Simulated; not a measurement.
# LaRu3Si2 (P6/mmm, relaxed from a LaSi2Ru3-type start): how the settings move a single-point run, part 2 of 2

How sensitive is a single-point run of LaRu3Si2 (P6/mmm, relaxed from a LaSi2Ru3-type start) to its settings? A reference run comes first, then five runs with altered input.

Reference level DFT r2SCAN, scalar-relativistic, plane waves, PAW. Earlier steps stand in the parts before.

### 5 Changed: occupations.method cold, occupations.width 0.1, accuracy medium

File input.yaml:

```yaml
crystal:
  lattice:
    - [5.945193972788, 1.077348124731e-10, 0.0]
    - [-2.972596986487, 5.148689010807, 0.0]
    - [0.0, 0.0, 6.5394593829]
  atoms:
    - { symbol: La, position: [0.0, 0.0, 0.0] }
    - { symbol: La, position: [0.0, 0.0, 0.5] }
    - { symbol: Si, position: [0.3333333333333, 0.6666666666667, 0.0] }
    - { symbol: Si, position: [0.6666666666667, 0.3333333333333, 0.5] }
    - { symbol: Si, position: [0.6666666666667, 0.3333333333333, 0.0] }
    - { symbol: Si, position: [0.3333333333333, 0.6666666666667, 0.5] }
    - { symbol: Ru, position: [0.5, 1.0, 0.25] }
    - { symbol: Ru, position: [0.5, 0.5, 0.75] }
    - { symbol: Ru, position: [0.0, 0.5, 0.25] }
    - { symbol: Ru, position: [0.5, 0.0, 0.75] }
    - { symbol: Ru, position: [0.5, 0.5, 0.25] }
    - { symbol: Ru, position: [1.0, 0.5, 0.75] }
basis:
  ecutwfc: 500
  ecutrho_ratio: 4
kpoints:
  mp_grid: { grid: [6, 6, 4] }
hamiltonian:
  xc: r2scan
scf:
  occupations: { method: cold, width: 0.1 }
output:
  forces: true
  stress: true
accuracy: medium
```

Command:

```bash
> dft run input.yaml --threads 4 --pin off --max-ram 8192MiB --backend cpu --events-out ev --progress --plain --runs-dir out
```

The log of the run, shortened:

```text
Warning: RAYON_NUM_THREADS=4 ignored (pool sized by the plan → 4); use --threads N
[...]
Pseudopotentials: kind: paw
Pseudopotential: La, paw, valence charge 11, recommended cutoff 500 eV (meta_gga), La.paw
Pseudopotential: Si, paw, valence charge 4, recommended cutoff 500 eV (meta_gga), Si.paw
Pseudopotential: Ru, paw, valence charge 16, recommended cutoff 500 eV (meta_gga), Ru.paw
Functional definition: r2SCAN
[...]
Crystal: 12 atoms, lattice volume = 200.173 Å³
Basis set: ecut = 500 eV, 5051 PW (Γ), exchange–correlation on 180×180×192 points (64 copies of the dense FFT grid, shifted against one another)
Bands: 79, of which v1, the nominal top of the filled ones, is band 67 counted from 1 (66 counted from 0)
Symmetry: 48 space group operations
Space group: P6/mmm (ITA 191), of the structure as read, at distance tolerance 5.8e-5 Å
k-points: 21 of 144
[...]
Free energy (F): -50438.119863 eV
[...]
E sigma→0 (E₀):  -50438.116045 eV
Entropy (-TS):   -0.011455 eV (-0.955 meV/atom)
Fermi energy:    16.240338 eV
[...]
--- Forces (eV/Å), atoms counted from 1 ---
  atom   1  La    -0.00000000    -0.00000000     0.00000000
  atom   2  La     0.00000000    -0.00000000     0.00000000
  atom   3  Si    -0.00000000     0.00000000     0.00000000
  atom   4  Si     0.00000000    -0.00000000    -0.00000000
  atom   5  Si     0.00000000    -0.00000000    -0.00000000
  atom   6  Si    -0.00000000     0.00000000     0.00000000
  atom   7  Ru    -0.00000000     0.00000000     0.00000000
  atom   8  Ru    -0.00000000     0.00000000     0.00000000
[...]
--- Stress (GPa, compression-positive) ---
       -0.083840       0.000000       0.000000
        0.000000      -0.083840       0.000000
        0.000000       0.000000       0.123163
  P = ⅓ Tr σ = -0.0148 GPa (-0.148 kbar)
```

It took 8.8 s on 4 threads of Intel Xeon 6975P-C (Granite Rapids), shared host; peak memory 1.4 GiB.

Changing the smearing and accuracy level hardly moves the energy: -0.3 meV/atom.

### 6 A further run, with the input changed

File input.yaml:

```yaml
crystal:
  lattice:
    - [5.945193972788, 1.077348124731e-10, 0.0]
    - [-2.972596986487, 5.148689010807, 0.0]
    - [0.0, 0.0, 6.5394593829]
  atoms:
    - { symbol: La, position: [0.0, 0.0, 0.0] }
    - { symbol: La, position: [0.0, 0.0, 0.5] }
    - { symbol: Si, position: [0.3333333333333, 0.6666666666667, 0.0] }
    - { symbol: Si, position: [0.6666666666667, 0.3333333333333, 0.5] }
    - { symbol: Si, position: [0.6666666666667, 0.3333333333333, 0.0] }
    - { symbol: Si, position: [0.3333333333333, 0.6666666666667, 0.5] }
    - { symbol: Ru, position: [0.5, 1.0, 0.25] }
    - { symbol: Ru, position: [0.5, 0.5, 0.75] }
    - { symbol: Ru, position: [0.0, 0.5, 0.25] }
    - { symbol: Ru, position: [0.5, 0.0, 0.75] }
    - { symbol: Ru, position: [0.5, 0.5, 0.25] }
    - { symbol: Ru, position: [1.0, 0.5, 0.75] }
basis:
  ecutwfc: 500
  ecutrho_ratio: 4
kpoints:
  mp_grid: { grid: [6, 6, 4] }
hamiltonian:
  xc: r2scan
  hubbard: { sites: [{ species: La, l: f, u_eff: 5.0 }], double_counting: amf }
scf:
  occupations: { method: gaussian, width: 0.05 }
  initial_density: { chi_scale: 0.0 }
output:
  forces: true
  stress: true
total_charge: 1
```

Command:

```bash
> dft run input.yaml --threads 4 --pin off --max-ram 8192MiB --backend cpu --events-out ev --progress --plain --runs-dir out
```

The log of the run, shortened:

```text
Warning: RAYON_NUM_THREADS=4 ignored (pool sized by the plan → 4); use --threads N
La: projections on atomic orbitals take those of the free atom [Kr 4d10] 4f0 5s2 5p6 5d1 6s2, of charge +0.00 (hamiltonian.pseudopotentials.projection_atoms); the dataset's partial waves leave at most 1.9e-5 of an orbital's norm unspanned inside its sphere
Si: projections on atomic orbitals take those of the free atom [Ne] 3s2 3p2, of charge +0.00 (hamiltonian.pseudopotentials.projection_atoms); the dataset's partial waves leave at most 6.1e-8 of an orbital's norm unspanned inside its sphere
Ru: projections on atomic orbitals take those of the free atom [Ar 3d10] 4s2 4p6 4d7 5s1, of charge +0.00 (hamiltonian.pseudopotentials.projection_atoms); the dataset's partial waves leave at most 8.1e-6 of an orbital's norm unspanned inside its sphere
[...]
[... 1 set-up line as earlier in the session ...]
[...]
SCF converged after 9 iterations
Free energy (F): -50454.232944 eV
[...]
E sigma→0 (E₀):  -50454.228759 eV
Entropy (-TS):   -0.008369 eV (-0.697 meV/atom)
Fermi energy:    15.974141 eV
[...]
DFT+U double counting: amf (around mean field; hamiltonian.hubbard.double_counting)
--- Forces (eV/Å), atoms counted from 1 ---
  atom   1  La     0.00000000     0.00000000     0.00000000
  atom   2  La    -0.00000000    -0.00000000     0.00000000
  atom   3  Si    -0.00000000     0.00000000     0.00000000
  atom   4  Si     0.00000000    -0.00000000     0.00000000
  atom   5  Si     0.00000000    -0.00000000     0.00000000
  atom   6  Si    -0.00000000     0.00000000     0.00000000
  atom   7  Ru     0.00000000    -0.00000000     0.00000000
  atom   8  Ru     0.00000000    -0.00000000     0.00000000
[...]
--- Stress (GPa, compression-positive) ---
        3.772735      -0.000000       0.000000
       -0.000000       3.772735       0.000000
        0.000000       0.000000       4.658859
  P = ⅓ Tr σ = 4.0681 GPa (40.681 kbar)
Occupation matrices written to <dir>
```

Wall time 13 s (4 threads of Intel Xeon 6975P-C (Granite Rapids), shared host); peak memory 1.7 GiB.

### 7 Checking the result

This run ends as converged, with warnings (filled band counts differ across k points). That alone doesn't make the input a sound one.

The suspect setting: total_charge is 1. With this charge the calculation describes a differently charged system.

To undo it: delete total_charge (the default then holds).

A change of charge puts the total energy on another scale; the pressure goes from 0.0 to 4.1 GPa. The Hubbard U changed too.

### 8 Variant: xc_grid 1

File input.yaml:

```yaml
crystal:
  lattice:
    - [5.945193972788, 1.077348124731e-10, 0.0]
    - [-2.972596986487, 5.148689010807, 0.0]
    - [0.0, 0.0, 6.5394593829]
  atoms:
    - { symbol: La, position: [0.0, 0.0, 0.0] }
    - { symbol: La, position: [0.0, 0.0, 0.5] }
    - { symbol: Si, position: [0.3333333333333, 0.6666666666667, 0.0] }
    - { symbol: Si, position: [0.6666666666667, 0.3333333333333, 0.5] }
    - { symbol: Si, position: [0.6666666666667, 0.3333333333333, 0.0] }
    - { symbol: Si, position: [0.3333333333333, 0.6666666666667, 0.5] }
    - { symbol: Ru, position: [0.5, 1.0, 0.25] }
    - { symbol: Ru, position: [0.5, 0.5, 0.75] }
    - { symbol: Ru, position: [0.0, 0.5, 0.25] }
    - { symbol: Ru, position: [0.5, 0.0, 0.75] }
    - { symbol: Ru, position: [0.5, 0.5, 0.25] }
    - { symbol: Ru, position: [1.0, 0.5, 0.75] }
basis:
  ecutwfc: 500
  ecutrho_ratio: 4
  xc_grid: 1
kpoints:
  mp_grid: { grid: [6, 6, 4] }
hamiltonian:
  xc: r2scan
scf:
  occupations: { method: gaussian, width: 0.05 }
output:
  forces: true
  stress: true
```

Command:

```bash
> dft run input.yaml --threads 4 --pin off --max-ram 8192MiB --backend cpu --events-out ev --progress --plain --runs-dir out
```

The log of the run, shortened:

```text
Warning: RAYON_NUM_THREADS=4 ignored (pool sized by the plan → 4); use --threads N
[...]
[... 5 set-up lines as earlier in the session ...]
[...]
Crystal: 12 atoms, lattice volume = 200.173 Å³
Basis set: ecut = 500 eV, 5051 PW (Γ)
Bands: 79, of which v1, the nominal top of the filled ones, is band 67 counted from 1 (66 counted from 0)
[... 2 set-up lines as earlier in the session ...]
k-points: 21 of 144
[...]
SCF iter   9: F=-50438.118531 eV  HF=-50438.118531 eV  |F-HF|=3.40e-8  |Δ(HF+E_count)|=   5.51e-8  Δρ=2.67e-6  dr2=4.27e-8  dr2_τ=6.29e-10  ethr=7.46e-11  ⟨swp⟩=4.1  Hψ=5455  notcnv=0
[...]
SCF converged after 9 iterations
Free energy (F): -50438.118531 eV
[...]
E sigma→0 (E₀):  -50438.112917 eV
Entropy (-TS):   -0.011229 eV (-0.936 meV/atom)
Fermi energy:    16.233920 eV
[...]
--- Forces (eV/Å), atoms counted from 1 ---
  atom   1  La     0.00000000     0.00000000     0.00000000
  atom   2  La     0.00000000     0.00000000     0.00000000
  atom   3  Si    -0.00000000     0.00000000     0.00000000
  atom   4  Si     0.00000000    -0.00000000     0.00000000
  atom   5  Si     0.00000000    -0.00000000     0.00000000
  atom   6  Si    -0.00000000     0.00000000     0.00000000
  atom   7  Ru     0.00000000     0.00000000     0.00000000
  atom   8  Ru    -0.00000000     0.00000000     0.00000000
[...]
--- Stress (GPa, compression-positive) ---
       -0.005010       0.000000       0.000000
        0.000000      -0.005010       0.000000
        0.000000       0.000000       0.007757
  P = ⅓ Tr σ = -0.0008 GPa (-0.008 kbar)
```

Wall time 8.4 s (4 threads of Intel Xeon 6975P-C (Granite Rapids), shared host); peak memory 1.1 GiB.

Changing the numerical grids hardly moves the energy: 0.0 meV/atom.

### 9 All runs together

This closing draws on all 2 parts.

```csv
run,ending,energy change,pressure (GPa),gap (eV),force (eV/Å),cycles,time
reference,converged,0,0.0,0.00,0.00,9,44 s
1: preconditioner none,converged,0.0 meV/atom,0.0,0.00,0.00,8,9.2 s
"2: xc revpbe, hubbard.sites [{species: Ru, l: d, u_eff: 1.0}], hubbard.double_counting amf",converged,not comparable,5.1,0.00,0.00,13,17 s
"3: occupations.method cold, occupations.width 0.1, accuracy medium",converged,-0.3 meV/atom (σ→0),0.0,0.00,0.00,9,8.8 s
"4: hubbard.sites [{species: La, l: f, u_eff: 5.0}], hubbard.double_counting amf, chi_scale 0.0, total_charge 1",converged,not comparable,4.1,0.00,0.00,9,13 s
5: xc_grid 1,converged,0.0 meV/atom,0.0,0.00,0.00,9,8.4 s
```

Times don't compare one to one where runs were asked for different outputs or read a saved state (see the inputs); cycles may leave out searches for a lower state.

Residual by cycle in the longest SCF loop of each run; runs are numbered as in the table. The quantity is the density residual dr2, in eV.

```csv
cycle,reference,run 1,run 2,run 3,run 4,run 5
1,0.342,0.359,710,0.349,6.84,0.359
2,0.118,1.06,103,0.109,2.17,0.112
3,0.00603,0.115,30.2,0.0109,0.745,0.0109
4,5.9e-4,0.00776,15.3,8.2e-4,0.0213,8.1e-4
5,2.0e-4,7.5e-4,4.41,3.5e-4,0.00144,3.8e-4
6,8.8e-5,1.5e-4,0.776,6.8e-5,1.3e-4,8.0e-5
8,9.8e-7,1.5e-7,0.00124,4.1e-7,1.0e-6,6.2e-7
9,5.3e-8,-,0.0167,2.2e-8,3.9e-8,4.3e-8
10,-,-,6.3e-4,-,-,-
11,-,-,8.8e-7,-,-,-
12,-,-,9.2e-9,-,-,-
13,-,-,1.8e-9,-,-,-
```

A changed U is a change of model: its shifts are not errors of convergence. The reference leaves spin out although Ru can carry a moment, so its state need not be the lowest.
